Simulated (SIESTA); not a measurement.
## TiSeS in SIESTA: the effect of basis

Slab: TiSeS, a slab with vacuum.

```
S Ti Se
1.0
     3.48827    0.00000    0.00000
    -1.74413    3.02093    0.00000
     0.00000    0.00000   24.10220
S Ti Se
2 2 2
Direct
  0.00000 0.00000 0.31117
  0.00000 0.00000 0.56766
  0.33333 0.66667 0.36636
  0.33333 0.66667 0.62285
  0.66667 0.33333 0.43234
  0.66667 0.33333 0.68883
```

Alike in all runs:

| Item | Value |
| --- | --- |
| Program | SIESTA 5.4.2 |
| Task | single point |
| Functional | PBE |
| Potentials or basis | PseudoDojo 0.4 standard (PBE files) |
| Grid cutoff | 800 Ry |
| Energy shift | 0.003 Ry |
| k mesh | 6 × 6 × 1 |
| Occupations | fermi-dirac, width 0.05 eV |
| Spin | no spin polarisation |

```tsv
basis	largest force (eV/Å)	work function (eV)
SZ	0.59	6.50
SZP	?	?
DZ	0.67	5.95
DZP	0.73	5.37
DZDP	0.66	5.29
TZP	0.58	5.32
TZDP	0.55	5.27
```

Question: What does the run with basis SZP give?

Answer: Largest force 0.87 eV/Å; work function 5.35 eV.

Caveats: the basis has no polarisation orbitals (some runs).

Timing: 7 timed runs behind this (PBE single point; inputs of 6 atoms) took 34 s to 3.7 min of wall time each (median 1.8 min), on one thread of Arm Neoverse V2. Launch command of the longest: `siesta < TiSeS.fdf > TiSeS.out 2>&1`. The hosts were shared with other jobs, which can slow a run.
